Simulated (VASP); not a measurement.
# TiSi (Amm2) in VASP: settings compared

One crystal, TiSi, is run at these levels: PBEsol, PBE; tasks: equation of state.

All numbers are computed with VASP 6.6.1; they aren't measurements. Logs are shortened: lines on timing, memory, paths and dates and some standing lists are left out, and cuts for length are marked.

### Step 1. Starting point

Symmetry: Amm2, No. 38, orthorhombic system. The conventional cell has a = 3.799 Å, b = 3.613 Å, c = 4.279 Å, α = 90.00°, β = 90.00°, γ = 90.00°. Ti (site symmetry mm2) is surrounded by 8 Si at 2.62 to 2.90 Å and 4 Ti at 2.80 Å. Si (site symmetry mm2) has 8 Ti at 2.62 to 2.90 Å and 4 Si at 2.80 Å as nearest neighbours.

The cell comes from a database or a generator and needn't be the stable form of this composition.

### Step 2. Equation of state, PBEsol, 13.80 Å³/atom (volume scaled by 0.94)

Contents of INCAR:

```
PREC = Accurate
ENCUT = 520
EDIFF = 1E-7
ISMEAR = -1
SIGMA = 0.05
LREAL = False
LASPH = True
NELM = 60
ALGO = Normal
ISIF = 2
LWAVE = False
LCHARG = False
GGA = PS
NBANDS = 15
```

Contents of KPOINTS:

```
Automatic mesh
0
Gamma
  7 10 10
```

Contents of POSCAR:

```
TiSi
1.0
    3.7213976681      0.0000000000      0.0000000000
    0.0000000000      1.7698152839      2.0958058675
    0.0000000000     -1.7698152839      2.0958058675
Ti Si
1 1
Direct
    0.0000000000      0.0448360000      0.0448360000
    0.5000000000      0.5566640000      0.5566640000
```

Potentials or basis: VASP PAW PBE potentials, release 64 (Ti_sv, Si).

Launch:

```sh
> cat potpaw_PBE.64/Ti_sv/POTCAR potpaw_PBE.64/Si/POTCAR > POTCAR
> mpirun -np 1 vasp_std > vasp.out
```

OUTCAR:

```text
PREC = Accurate
   ENCUT = 520
   EDIFF = 1E-7
   ISMEAR = -1
   LREAL = False
   LASPH = True
   NELM = 60
   ISIF = 2
   GGA = PS

 Found    124 irreducible k-points:

 Following reciprocal coordinates:
            Coordinates               Weight
  0.000000  0.000000  0.000000      1.000000
  0.142857  0.000000  0.000000      2.000000
  0.285714  0.000000  0.000000      2.000000
  0.428571  0.000000  0.000000      2.000000
  0.000000  0.100000  0.000000      4.000000
  0.142857  0.100000  0.000000      8.000000
   k-points           NKPTS =    124   k-points in BZ     NKDIM =    124   number of bands    NBANDS=     15
   number of dos      NEDOS =    301   number of ions     NIONS =      2
   total plane-waves  NPLWV =  11200
   dimension x,y,z NGX =    28 NGY =   20 NGZ =   20
   dimension x,y,z NGXF=    56 NGYF=   40 NGZF=   40
   ions per type =               1   1
   NGX,Y,Z   is equivalent  to a cutoff of  12.51, 12.12, 12.12 a.u.
   NGXF,Y,Z  is equivalent  to a cutoff of  25.02, 24.24, 24.24 a.u.
 SYSTEM =  unknown system
   PREC   = accura    normal or accurate (medium, high low for compatibility)
   ISTART =      0    job   : 0-new  1-cont  2-samecut
   ICHARG =      2    charge: 1-file 2-atom 10-const
   ISPIN  =      1    spin polarized calculation?
   LNONCOLLINEAR =      F non collinear calculations
   LSORBIT =      F    spin-orbit coupling
   LASPH  =      T    aspherical Exc in radial PAW
   ENCUT  =  520.0 eV  38.22 Ry    6.18 a.u.   6.92  5.10  5.10*2*pi/ulx,y,z
   NELM   =     60;   NELMIN=  2; NELMDL= -5     # of ELM steps
   EDIFF  = 0.1E-06   stopping-criterion for ELM
   LREAL  =      F    real-space projection
   EDIFFG = 0.1E-05   stopping-criterion for IOM
   NSW    =      0    number of steps for IOM
   IBRION =     -1    ionic relax: 0-MD 1-quasi-New 2-CG
   NFREE  =      0    steps in history (QN), initial steepest desc. (CG)
   ISIF   =      2    stress and relaxation
   ISYM   =      2    0-nonsym 1-usesym 2-fastsym
   POTIM  = 0.5000    time-step for ionic-motion
   TEBEG  =    0.0;   TEEND  =   0.0 temperature during run
   PSTRESS=    0.0 pullay stress
   NELECT =      16.0000    total number of electrons
   NUPDOWN=      -1.0000    fix difference up-down
   EMIN   =  10.00;   EMAX   =-10.00  energy-range for DOS
   EFERMI =   0.00;   METHOD = LEGACY
   ISMEAR =    -1;   SIGMA  =   0.05  broadening in eV -4-tet -1-fermi 0-gaus
   EFERMI_NEDOS =   21; number of points for ismear=-14 and -15
   IALGO  =     38    algorithm
   IMIX   =      4    mixing-type and parameters
     AMIX     =   0.40;   BMIX     =  1.00
     AMIX_MAG =   1.60;   BMIX_MAG =  1.00
  volume/ion in A,a.u.               =      13.80        93.15
  Fermi-wavevector in a.u.,A,eV,Ry     =   1.364928  2.579340 25.348048  1.863029
  Thomas-Fermi vector in A             =   2.491201
   LORBIT       =      0    0 simple, 1 ext, 2 COOP (PROOUT), +10 PAW based schemes
   GGA     = PS    functional components
   LHFCALC =     F    Hartree Fock is set to
   AEXX    =    0.0000 exact exchange contribution
   IVDW    =     0    specifies the selected vdW correction
   LEPSILON=     F    determine dielectric tensor
   LRPA    =     F    only Hartree local field effects (RPA)
 non-spin polarized calculation
  energy-cutoff  :      520.00
  volume of cell :       27.61
 maximum number of plane-waves:       756
 NGX is ok and might be reduce to    28
   NGX = 13   NGY = 11   NGZ = 11

 number of electron      16.0000000 magnetization

 Free energy of the ion-electron system (eV)
  ---------------------------------------------------
  ext. energy  EPLUGINS =         0.00000000
  ---------------------------------------------------
  free energy    TOTEN  =       -15.31722236 eV

  energy without entropy =      -15.30858244  energy(sigma->0) =      -15.31290240

 E-fermi :  10.6594     XC(G=0): -12.1049

 val. band max:       10.6546332748   @ k =   0.0000   0.4000   0.2000
 cond. band min:      10.6767094643   @ k =   0.2857  -0.4000   0.2000
 fundamental gap:      0.0220761895
 Fermi energy:        10.6593723147

 k-point     1 :       0.0000    0.0000    0.0000
  band No.  band energies     occupation
      1     -45.6176      2.00000
      2     -22.1463      2.00000
      3     -21.6850      2.00000
      4     -21.5513      2.00000
      5      -1.2989      2.00000
      6       8.1634      2.00000
      7       9.1636      2.00000
      8       9.5405      2.00000
      9      12.4577      0.00000
     10      13.2403      0.00000
     11      13.7433      0.00000
     12      16.2497      0.00000
     13      17.0645      0.00000
     14      17.6580      0.00000
     15      19.4367      0.00000

 k-point     2 :       0.1429    0.0000    0.0000
  band No.  band energies     occupation
      1     -45.6171      2.00000
      2     -22.1575      2.00000
      3     -21.6845      2.00000
      4     -21.5509      2.00000
      5      -1.0903      2.00000
      6       7.0077      2.00000
      7       9.5993      2.00000
      8       9.9845      2.00000
      9      12.1722      0.00000
     10      13.0824      0.00000
     11      13.7620      0.00000
     12      16.8330      0.00000
     13      17.4202      0.00000
     14      18.2540      0.00000
     15      19.0799      0.00000

 k-point     3 :       0.2857    0.0000    0.0000
  band No.  band energies     occupation
      1     -45.6159      2.00000
      2     -22.1826      2.00000
      3     -21.6835      2.00000
      4     -21.5500      2.00000
      5      -0.5332      2.00000
      6       5.4279      2.00000
      7       9.7387      2.00000
      8      10.8098      0.09405
      9      11.6857      0.00000
     10      12.7834      0.00000
     11      13.8032      0.00000
     12      18.1386      0.00000
     13      18.2553      0.00000
     14      18.3875      0.00000
     15      19.4368      0.00000

 k-point     4 :       0.4286    0.0000    0.0000
  band No.  band energies     occupation
      1     -45.6150      2.00000
      2     -22.2025      2.00000
      3     -21.6826      2.00000
      4     -21.5493      2.00000
      5       0.0761      2.00000
      6       4.2567      2.00000
      7       9.8587      2.00000
      8      11.2928      0.00001
      9      11.3800      0.00000
     10      12.5808      0.00000
     11      13.8391      0.00000
     12      17.8467      0.00000
     13      19.0848      0.00000
     14      19.5287      0.00000
     15      19.9165      0.00000

 k-point     5 :       0.0000    0.1000    0.0000
  band No.  band energies     occupation
      1     -45.6093      2.00000
      2     -22.1379      2.00000
      3     -21.7218      2.00000
      4     -21.5761      2.00000
      5      -1.0878      2.00000
      6       8.3256      2.00000
      7       8.9875      2.00000
      8       9.5274      2.00000
      9      12.6691      0.00000
     10      13.2839      0.00000
     11      13.5033      0.00000
     12      15.1144      0.00000
     13      16.9800      0.00000
     14      17.6631      0.00000
     15      20.5213      0.00000

 k-point     6 :       0.1429    0.1000    0.0000
  band No.  band energies     occupation
      1     -45.6088      2.00000
      2     -22.1488      2.00000
      3     -21.7212      2.00000
      4     -21.5756      2.00000
      5      -0.8863      2.00000
      6       7.1405      2.00000
      7       9.5821      2.00000
      8       9.8224      2.00000
      9      12.3530      0.00000
     10      13.0360      0.00000
     11      13.5553      0.00000
     12      15.6253      0.00000
     13      17.3312      0.00000
     14      18.2965      0.00000
     15      20.2744      0.00000

 [... further k-points ...]
[... 5 lines left out ...]
  --------------------------------------------------------------------------------------
  -------------------------------------------------------------------------------------
  Total        1.1573151      0.9143083      0.3228163      0.0000000      0.0000000      0.0000000
  in kB       67.1656378     53.0625551     18.7348833      0.0000000      0.0000000      0.0000000
  external PRESSURE =      46.3210254 kB  Pullay stress =       0.0000000 kB

 VOLUME and BASIS-vectors are now :
 -----------------------------------------------------------------------------
  energy-cutoff  :      520.00
  volume of cell :       27.61
      direct lattice vectors                 reciprocal lattice vectors
     3.721397668  0.000000000  0.000000000     0.268716243  0.000000000  0.000000000
     0.000000000  1.769815284  2.095805868     0.000000000  0.282515359  0.238571715
     0.000000000 -1.769815284  2.095805868     0.000000000 -0.282515359  0.238571715

 POSITION                                       TOTAL-FORCE (eV/Angst)
 -----------------------------------------------------------------------------------
      0.00000      0.00000      0.18794         0.000000      0.000000      0.060403
      1.86070      0.00000      2.33332         0.000000      0.000000     -0.060403
 -----------------------------------------------------------------------------------
    total drift:                               -0.000000     -0.000000      0.000229

  FREE ENERGIE OF THE ION-ELECTRON SYSTEM (eV)
  ---------------------------------------------------
  free  energy   TOTEN  =       -15.3172223562 eV

  energy  without entropy=      -15.3085824421  energy(sigma->0) =      -15.31290240
```

Wall time 22 s (1 thread of Intel Xeon Platinum 8488C (Sapphire Rapids), shared host); peak memory 0.17 GiB.

Results:

```yaml
Free_energy: -15.3172 eV
Pressure: 4.6 GPa
Largest_force: 0.060 eV/Å
Band_gap_on_the_k_mesh: none (metal or under the smearing width)
```

Caveat: the PAW data sets were made with another functional, which shifts forces and pressure a little.

### Step 3. Equation of state, PBEsol, 14.10 Å³/atom (volume scaled by 0.96)

INCAR is that of step 2.

KPOINTS is that of step 2.

Contents of POSCAR:

```
TiSi
1.0
    3.7476055574      0.0000000000      0.0000000000
    0.0000000000      1.7822791824      2.1105655500
    0.0000000000     -1.7822791824      2.1105655500
Ti Si
1 1
Direct
    0.0000000000      0.0448360000      0.0448360000
    0.5000000000      0.5566640000      0.5566640000
```

Potentials or basis: VASP PAW PBE potentials, release 64 (Ti_sv, Si).

Launch:

```sh
> cat potpaw_PBE.64/Ti_sv/POTCAR potpaw_PBE.64/Si/POTCAR > POTCAR
> mpirun -np 1 vasp_std > vasp.out
```

Wall time 26 s (1 thread of Intel Xeon Platinum 8488C (Sapphire Rapids), shared host); peak memory 0.17 GiB.

The run converged. Its results:

```yaml
Free_energy: -15.3282 eV
Pressure: 1.3 GPa
Largest_force: 0.054 eV/Å
Band_gap_on_the_k_mesh: none (metal or under the smearing width)
```

Caveat: the PAW data sets were made with another functional, which shifts forces and pressure a little.

### Step 4. Equation of state, PBEsol, 14.39 Å³/atom (volume scaled by 0.98)

INCAR is that of step 3.

KPOINTS is that of step 3.

Contents of POSCAR:

```
TiSi
1.0
    3.7734519297      0.0000000000      0.0000000000
    0.0000000000      1.7945711514      2.1251216345
    0.0000000000     -1.7945711514      2.1251216345
Ti Si
1 1
Direct
    0.0000000000      0.0448360000      0.0448360000
    0.5000000000      0.5566640000      0.5566640000
```

Launch:

```sh
> cat potpaw_PBE.64/Ti_sv/POTCAR potpaw_PBE.64/Si/POTCAR > POTCAR
> mpirun -np 1 vasp_std > vasp.out
```

Wall time 26 s (1 thread of Intel Xeon Platinum 8488C (Sapphire Rapids), shared host); peak memory 0.17 GiB.

Results (log left out):

```yaml
Free_energy: -15.3276 eV
Pressure: -1.7 GPa
Largest_force: 0.048 eV/Å
Band_gap_on_the_k_mesh: none (metal or under the smearing width)
```

Caveat: the PAW data sets were made with another functional, which shifts forces and pressure a little.

(Part 1 of 2 ends here.)
